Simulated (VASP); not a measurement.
**ScS: band structure with optB86b-vdW**

Crystal: ScS.

```
Sc S
1.0
     3.65291    0.00000    0.00000
     1.82646    3.16352    0.00000
     1.82646    1.05451    2.98259
Sc S
1 1
Direct
  0.50000 0.50000 0.50000
  0.00000 0.00000 0.00000
```

```
Program                : VASP 6.6.1
Task                   : band structure
Functional             : optB86b-vdW
Potentials or basis    : VASP PAW PBE potentials, release 54 (Sc_sv, S)
Cutoff                 : 520 eV
k mesh                 : 9 × 9 × 9
Occupations            : gaussian, width 0.05 eV
Spin                   : no spin polarisation
Further INCAR settings : ALGO = Fast; EDIFF = 1.00e-07; NBANDS = 16; ISYM = 0
```

| Property | Result |
| --- | --- |
| Band gap along the path | none (metal or under the smearing width) |

Levels at the corners of the path, in eV from the Fermi level:
```csv
point,band 4,band 5,band 6,band 7,band 8,band 9,band 10,band 11,band 12,band 13
Γ,-28.87,-15.58,-2.98,-2.98,-2.98,-0.33,-0.33,-0.33,0.19,0.19
X,-28.93,-14.43,-6.39,-4.23,-4.23,-2.21,1.06,2.29,2.29,2.74
W,-28.94,-14.23,-5.77,-5.77,-5.43,0.79,0.79,1.96,2.29,2.36
K,-28.92,-14.26,-6.10,-5.89,-4.68,-0.48,1.95,2.14,2.44,2.44
Γ,-28.87,-15.58,-2.98,-2.98,-2.98,-0.33,-0.33,-0.33,0.19,0.19
L,-28.89,-14.14,-7.53,-5.02,-5.02,1.75,1.75,2.02,2.43,4.62
U,-28.92,-14.26,-6.10,-5.89,-4.68,-0.48,1.95,2.14,2.44,2.44
W,-28.94,-14.23,-5.77,-5.77,-5.43,0.79,0.79,1.96,2.29,2.36
L,-28.89,-14.14,-7.53,-5.02,-5.02,1.75,1.75,2.02,2.43,4.62
K,-28.92,-14.26,-6.10,-5.89,-4.68,-0.48,1.95,2.14,2.44,2.44
U,-28.92,-14.26,-6.10,-5.89,-4.68,-0.48,1.95,2.14,2.44,2.44
X,-28.93,-14.43,-6.39,-4.23,-4.23,-2.21,1.06,2.29,2.29,2.74
```

Run time: 100 s on 1 thread of Intel(R) Xeon(R) Platinum 8559C (Emerald Rapids), with other jobs on the host, peak memory 0.32 GiB.

Caveat: the log is that of the step along the path at fixed density, whose energy, stress, charges and moments have no meaning.
